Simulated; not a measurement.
# Pa: how the settings move a relaxation

How sensitive is a relaxation of Pa to its settings? A reference run comes first, then one run with altered input.

Method: reference: DFT, r2SCAN, PAW with the program's default frozen-core files, scalar-relativistic; relaxation of atoms.

1 further run of the same task is left out (it didn't finish).

**1. The structure to begin with**

Symmetry: I4/mmm, No. 139, tetragonal system. Conventional cell: a = 3.925 Å, b = 3.925 Å, c = 3.238 Å, α = 90.00°, β = 90.00°, γ = 90.00°. Around Pa (site symmetry 4/mmm) lie 10 Pa at 3.21 to 3.24 Å.

Structure file:

```
CELL_PARAMETERS angstrom
-1.96250 1.96250 1.61900
1.96250 -1.96250 1.61900
1.96250 1.96250 -1.61900
ATOMIC_POSITIONS crystal
Pa 0.00000 0.00000 0.00000
```

**2. The reference run**

File input.yaml:

```yaml
crystal:
  lattice:
    - [-1.9625, 1.9625, 1.619]
    - [1.9625, -1.9625, 1.619]
    - [1.9625, 1.9625, -1.619]
  atoms:
    - { symbol: Pa, position: [0.0, 0.0, 0.0] }
kpoints:
  mp_grid: { grid: [22, 22, 22] }
scf:
  occupations: { method: fermi_dirac, width: 0.1 }
hamiltonian:
  xc: r2scan
  pseudopotentials: { kind: paw }
relax:
  f_tol: 0.002
  max_steps: 80
output:
  forces: true
  stress: true
  write_density: true
  write_potential: true
  elf: true
  volumetric_format: npy
```

Started as:

```sh
dft run input.yaml --threads 1 --pin off --max-ram 2560MiB --backend cpu --events-out ev --progress --plain --runs-dir out
```

The main lines of its log:

```text
[...]
Basis set: ecut = 500 eV, 637 PW (Γ), exchange–correlation on 96×96×96 points (64 copies of the dense FFT grid, shifted against one another)
[...]
k-points: 834 of 10648
[...]
SCF iter   1: F=—  HF=-13658.180267 eV  |F-HF|=—  |Δ(HF+E_count)|=         —  Δρ=6.29e-2  dr2=1.20e0  dr2_τ=1.43e-2  ethr=3.10e-3  ⟨swp⟩=5.8  Hψ=69439  notcnv=0  defer=7
preconditioner: auto → none  [metal: Δε(μ)=0.001 eV  Ē_g=14.714 eV  σ=0.100 eV  W_gap=0.00  n_scr=4 (ndim 8)  ℏωp=24.7 eV  f_vac=0.000  D(μ)=1.44/eV (n_scr^D=16)  sad-step TF]
SCF iter   2: F=—  HF=-13657.767159 eV  |F-HF|=—  |Δ(HF+E_count)|=   4.13e-1  Δρ=3.61e-2  dr2=3.97e-1  dr2_τ=9.52e-3  ethr=3.10e-3  ⟨swp⟩=2.9  Hψ=30287  notcnv=0  defer=721
[...]
relax step   1: F+E_penalty+E_count = -13657.60078767 eV  Δ(F+E_penalty+E_count) = +0.000e0 eV  max|allowed force component| = 0.000e0 eV/Å  Δτ_max = 0.0000 Å  (2 SCF iters, accepted)
[...]
SCF iter   1: F=—  HF=-13657.600788 eV  |F-HF|=—  |Δ(HF+E_count)|=         —  Δρ=8.46e-7  dr2=2.21e-10  dr2_τ=6.00e-11  ethr=1.69e-12  ⟨swp⟩=1.3  Hψ=70415  notcnv=0
SCF iter   2: F=-13657.600788 eV  HF=-13657.600788 eV  |F-HF|=3.82e-11  |Δ(HF+E_count)|=  3.27e-11  Δρ=5.68e-7  dr2=7.37e-11  dr2_τ=3.33e-12  ethr=1.69e-12  ⟨swp⟩=6.1  Hψ=45403  notcnv=0
[...]
SCF converged after 2 iterations
Free energy (F): -13657.600788 eV
[...]
E sigma→0 (E₀):  -13657.566422 eV
[...]
Fermi energy:    20.215437 eV
[...]
  P = ⅓ Tr σ = -1.7495 GPa (-17.495 kbar)
[...]
--- Relaxed structure (1 steps of the walk, 1 accepted, 0 SCFs on fresh bases) ---
[...]
```

Run time: 82 s. Hardware: 1 thread of Intel Xeon 6975P-C (Granite Rapids), shared host; peak memory 0.94 GiB.

**3. Changed: occupations.method tetrahedron_uncorrected, hubbard.sites [{species: Pa, l: f, u_eff: 2.0}], hubbard.double_counting fll, ecutrho_ratio 9, width left out**

File input.yaml:

```yaml
crystal:
  lattice:
    - [-1.9625, 1.9625, 1.619]
    - [1.9625, -1.9625, 1.619]
    - [1.9625, 1.9625, -1.619]
  atoms:
    - { symbol: Pa, position: [0.0, 0.0, 0.0] }
kpoints:
  mp_grid: { grid: [22, 22, 22] }
scf:
  occupations: { method: tetrahedron_uncorrected }
hamiltonian:
  xc: r2scan
  pseudopotentials: { kind: paw }
  hubbard: { sites: [{ species: Pa, l: f, u_eff: 2.0 }], double_counting: fll }
relax:
  f_tol: 0.002
  max_steps: 80
output:
  forces: true
  stress: true
basis:
  ecutrho_ratio: 9
```

Started as:

```sh
dft run input.yaml --threads 1 --pin off --max-ram 2560MiB --backend cpu --events-out ev --progress --plain --runs-dir out
```

The program printed:

```text
Warning: relax: with tetrahedron occupations the Hellmann–Feynman forces and the energy need not agree along the walk (scf.occupations.method in the input reference, under Limitations); prefer a smearing scheme for the relaxation and re-run the relaxed geometry with tetrahedron occupations for the final energies/DOS
Warning: output.stress: scf.convergence.dr2_threshold = 1e-7 eV (the SCF's general default) is looser than the 1e-10 eV advised for a printed stress (1e-10 eV for each atom of the cell: 1). What an SCF threshold leaves in a stress goes as its square root, and in the free energy as the threshold itself, and one threshold admits the most on a small cell: of the crystals measured, under no hybrid functional and no lock of the moments, on runs that ended without the residual-converged pass, on stresses that held no estimate of that error, the worst erred by over 100 MPa in a component at 1e-7 eV an atom and by under 5 at 1e-10. Every solve of this run answers to scf.convergence.dr2_threshold, and the tensor of one is reported: a single SCF on the reported geometry and on this run's grids (its basis.xc_grid and basis.ecutrho_ratio typed), with scf.convergence.dr2_threshold at 1e-10 eV or tighter, prints it and tightens no other solve. Else set scf.convergence.dr2_threshold to 1e-10 eV or tighter. The threshold is an SCF's pass mark: one that does not reach it within its budget of iterations ends unconverged, or closes short of it on a stop that the run arms, and scf.convergence.dr2_threshold's page says what that costs each kind of run
Pa: projections on atomic orbitals take those of the free atom [Xe 4f14 5d10] 5f2 6s2 6p6 6d1 7s2, of charge +0.00 (hamiltonian.pseudopotentials.projection_atoms); the dataset's partial waves leave at most 6.5e-5 of an orbital's norm unspanned inside its sphere
band count auto-derived: 16, from the close of a first SCF at 11 (N_el = 13.0; filled up to band 7; 11 by the electrons, moments and atoms)
Engine: dft
Pseudopotentials: kind: paw
Pseudopotential: Pa, paw, valence charge 13, recommended cutoff 500 eV (meta_gga), Pa.paw
Functional definition: r2SCAN
  parameter k0 = 0.174
  parameter k1 = 0.065
  parameter a1 = 4.9479
  exchange = r2scan_x(k0 = k0, k1 = k1, a1 = a1)
  correlation = r2scan_c
Crystal: 1 atoms, lattice volume = 24.942 Å³
Basis set: ecut = 500 eV, 637 PW (Γ), exchange–correlation on 144×144×144 points (64 copies of the dense FFT grid, shifted against one another)
Bands: 11, of which v1, the nominal top of the filled ones, is band 7 counted from 1 (6 counted from 0)
Symmetry: 16 space group operations
Space group: I4/mmm (ITA 139), of the structure as read, at distance tolerance 2.9e-5 Å
k-points: 834 of 10648
Non-local potential: Pa, projectors of the file, l = 0: 3, l = 1: 2, l = 2: 2, l = 3: 3
PAW form: soft (Blöchl's): semilocal exchange-correlation on the pseudo side does not see the compensation charge
PAW frozen core: Pa, regenerated for the run's functional (the file was generated under x = pbe(κ = 0.804, μ = 0.2195149727645171), c = pbe(β = 0.06672455060314922))
PAW one-centre angular grid: Pa, 2702 points (default); XC on 160 Gauss nodes
Initial density: superposition of atomic densities (chi_scale 0.1, normalization cell)
Initial wavefunctions: pseudopotential atomic-orbital guess
Functional: x = r2scan, c = r2scan; τ floored in thin density (d = 2e-4 eV/Å³)
SCF iter   1: F=—  HF=-13657.147691 eV  |F-HF|=—  |Δ(HF+E_count)|=         —  Δρ=1.03e-1  dr2=3.09e0  dr2_τ=2.50e-2  ethr=3.10e-3  ⟨swp⟩=5.0  Hψ=47492  notcnv=0
preconditioner: auto → none  [metal: no gap  n_scr=4 (ndim 8)  ℏωp=24.7 eV  f_vac=0.000  sad-step TF]
SCF iter   2: F=—  HF=-13656.368759 eV  |F-HF|=—  |Δ(HF+E_count)|=   7.79e-1  Δρ=4.84e-2  dr2=6.94e-1  dr2_τ=3.48e-2  ethr=3.10e-3  ⟨swp⟩=2.1  Hψ=23860  notcnv=0  defer=195
SCF iter   3: F=—  HF=-13656.218991 eV  |F-HF|=—  |Δ(HF+E_count)|=   1.50e-1  Δρ=1.67e-2  dr2=6.39e-2  dr2_τ=1.06e-3  ethr=3.10e-3  ⟨swp⟩=4.3  Hψ=24340  notcnv=0  defer=196
SCF iter   4: F=—  HF=-13656.235791 eV  |F-HF|=—  |Δ(HF+E_count)|=   1.68e-2  Δρ=2.79e-3  dr2=1.27e-3  dr2_τ=1.19e-4  ethr=4.92e-4  ⟨swp⟩=2.9  Hψ=21339  notcnv=0  defer=200
SCF iter   5: F=—  HF=-13656.236846 eV  |F-HF|=—  |Δ(HF+E_count)|=   1.05e-3  Δρ=7.00e-4  dr2=5.06e-5  dr2_τ=7.01e-6  ethr=9.76e-6  ⟨swp⟩=3.4  Hψ=21887  notcnv=0  defer=204
SCF iter   6: F=—  HF=-13656.237001 eV  |F-HF|=—  |Δ(HF+E_count)|=   1.55e-4  Δρ=1.48e-4  dr2=5.55e-6  dr2_τ=1.83e-7  ethr=3.90e-7  ⟨swp⟩=3.7  Hψ=21087  notcnv=0  defer=204
SCF iter   7: F=—  HF=-13656.237002 eV  |F-HF|=—  |Δ(HF+E_count)|=   8.44e-7  Δρ=2.74e-5  dr2=1.63e-7  dr2_τ=1.74e-8  ethr=4.27e-8  ⟨swp⟩=4.1  Hψ=20736  notcnv=0  defer=204
SCF iter   8: F=-13656.237002 eV  HF=-13656.237002 eV  |F-HF|=2.56e-8  |Δ(HF+E_count)|=   2.87e-8  Δρ=1.33e-5  dr2=4.37e-8  dr2_τ=5.22e-10  ethr=7.69e-10  ⟨swp⟩=4.5  Hψ=29962  notcnv=0
SCF 1, on 11 bands, converged in 8 iterations: F = -13656.237002 eV; the run's SCF on all bands comes behind
Bands: 16, of which v1, the nominal top of the filled ones, is band 7 counted from 1 (6 counted from 0)
Initial density: handed on by an earlier stage of this run
iter 1 solved again at ethr=9.11e-9 eV; its pass at ethr=3.10e-3 eV (dr2=1.18e-6 eV) is discarded
SCF iter   1: F=—  HF=-13656.237002 eV  |F-HF|=—  |Δ(HF+E_count)|=         —  Δρ=1.38e-5  dr2=4.67e-8  dr2_τ=5.35e-10  ethr=9.11e-9  ⟨swp⟩=4.8  Hψ=122550  notcnv=0
preconditioner: auto → none  [metal: no gap  n_scr=4 (ndim 8)  ℏωp=24.7 eV  f_vac=0.000]
SCF iter   2: F=-13656.237002 eV  HF=-13656.237002 eV  |F-HF|=3.09e-9  |Δ(HF+E_count)|=   1.21e-7  Δρ=4.11e-6  dr2=4.75e-9  dr2_τ=1.47e-9  ethr=3.59e-10  ⟨swp⟩=4.2  Hψ=33463  notcnv=0
SCF 2 converged in 2 iterations: F = -13656.237002 eV  dr2 = 4.75e-9
relax step   1: F+E_penalty+E_count = -13656.23700199 eV  Δ(F+E_penalty+E_count) = +0.000e0 eV  max|allowed force component| = 0.000e0 eV/Å  Δτ_max = 0.0000 Å  (10 SCF iters, accepted)
Initial wavefunctions: those handed on with the density
iter 1 solved again at ethr=3.65e-11 eV; its pass at ethr=3.10e-3 eV (dr2=4.74e-9 eV) is discarded
SCF iter   1: F=—  HF=-13656.237002 eV  |F-HF|=—  |Δ(HF+E_count)|=         —  Δρ=4.11e-6  dr2=4.75e-9  dr2_τ=1.47e-9  ethr=3.65e-11  ⟨swp⟩=2.0  Hψ=66170  notcnv=0  defer=1290
SCF iter   2: F=-13656.237002 eV  HF=-13656.237002 eV  |F-HF|=1.24e-10  |Δ(HF+E_count)|=  7.84e-10  Δρ=2.26e-6  dr2=9.21e-10  dr2_τ=4.75e-11  ethr=3.65e-11  ⟨swp⟩=3.1  Hψ=27732  notcnv=0
SCF 3 converged in 2 iterations: F = -13656.237002 eV  dr2 = 9.21e-10
SCF converged after 2 iterations
Free energy (F): -13656.237002 eV
Harris-Foulkes:  -13656.237002 eV  (|F-HF|=1.24e-10)
Internal energy: -13656.237001 eV  (E = F + TS)
E sigma→0 (E₀):  -13656.237002 eV
Entropy (-TS):   -0.000001 eV (-0.001 meV/atom)
Fermi energy:    20.546038 eV
--- Per-component energies (eV) ---
  E_band       = 54.367411
  E_kinetic    = 252.092073
  E_local      = -274.244267  (includes V_loc(G=0)·N_el)
  E_nonlocal   = 180.231620
  E_hartree    = 88.471377
  E_xc         = -223.203378
  E_vxc        = -199.500228  (∫ρ·V_xc dr)
  E_hubbard    = 1.218969  (on-site DFT+U / exact-exchange correction)
  E_vhub       = 1.022433  (the Hubbard potential's part of the band-sum identity)
  E_paw        = -12479.898960  (= ΣΔE_a)
  E_vpaw       = -92.823532  (= ΣTr[D̂ρ^β])
  E_aug_tail   = 0.000000  (compensation charges beyond the density's cutoff)
  E_vtau       = 10.647076  (kinetic-family band-sum trace: ∫τ·v_τ [+ j·A + Jᵃ·Aᵃ] dr)
  E_ewald      = -1201.101381
  E_core_change = 0.196945  (= ΣΔE_core)
  E_smearing   = -0.000001  (= −TS)
  E_closure    = -0.000000  (closes the sum)
  Σ components = -13656.237002   (vs F -13656.237002, Δ=0.00e0)
--- Forces (eV/Å), atoms counted from 1 ---
  atom   1  Pa     0.00000000     0.00000000    -0.00000000
  max |Σ_I F_I| component: 2.17e-30 eV/Å
--- Stress (GPa, compression-positive) ---
        5.645151       0.000000       0.000000
        0.000000       5.645151       0.000000
        0.000000      -0.000000       1.708056
  P = ⅓ Tr σ = 4.3328 GPa (43.328 kbar)
--- Band table (eV; the first three rows and the last of 834) ---
  k-point 0: bands = ["-23.3017", "2.6057", "2.6057", "3.0946", "15.3727", "19.9821", "20.1007", "20.1007", "21.4410", "22.6815", "22.6815", "23.0767", "23.4660", "23.4660", "23.8157", "23.8484"]
  k-point 1: bands = ["-23.2930", "2.4994", "2.6105", "3.0762", "15.5011", "19.8319", "20.0959", "20.2812", "21.4412", "22.6557", "22.6788", "23.1083", "23.2270", "23.4459", "23.8367", "24.1620"]
  k-point 2: bands = ["-23.2674", "2.2006", "2.6244", "3.0230", "15.8508", "19.6797", "20.0824", "20.5372", "21.4417", "22.6083", "22.6726", "22.9443", "23.1774", "23.3883", "23.8365", "24.7279"]
  k-point 833: bands = ["-22.4630", "-0.2696", "-0.2696", "1.3820", "15.8421", "16.5404", "21.4643", "21.8509", "21.8509", "22.4419", "22.8332", "22.8332", "23.2521", "30.3943", "30.3943", "31.2164"]
Occupation matrices written to <dir>
--- Relaxed structure (1 steps of the walk, 1 accepted, 0 SCFs on fresh bases) ---
  F+E_penalty+E_count = -13656.23700199 eV   max|allowed force component| = 0.000e0 eV/Å
  atoms:
    - { symbol: Pa, position: [0.0, 0.0, 0.0] }
```

Run time: 54 s. Hardware: 1 thread of Intel Xeon 6975P-C (Granite Rapids), shared host; peak memory 1.1 GiB.

Changing the smearing, Hubbard U and numerical grids moves the energy by +1.33 eV/atom (σ→0 values), and the pressure goes from -1.7 to 4.3 GPa. The U term adds an energy of its own, so the shift says nothing about which run is better.

**4. All runs together**

| run | ending | energy change | pressure (GPa) | gap (eV) | force (eV/Å) | cycles | time |
| --- | --- | --- | --- | --- | --- | --- | --- |
| reference | converged | 0 | -1.7 | 0.00 | 0.00 | 16 | 82 s |
| 1: occupations.method tetrahedron_uncorrected, hubbard.sites [{species: Pa, l: f, u_eff: 2.0}], hubbard.double_counting fll, ecutrho_ratio 9, width left out | converged | +1.33 eV/atom (σ→0) (U changed: no physical gain or loss) | 4.3 | 0.00 | 0.00 | 12 | 54 s |

Times don't compare one to one where runs were asked for different outputs or read a saved state (see the inputs); cycles may leave out searches for a lower state.

Changing the smearing, Hubbard U and numerical grids moves the energy by +1.33 eV/atom (σ→0 values), and the pressure goes from -1.7 to 4.3 GPa. The U term adds an energy of its own, so the shift says nothing about which run is better. A changed U is a change of model: its shifts are not errors of convergence. Symmetry fixes the atoms and the cell is held, so no setting can move this relaxation. 
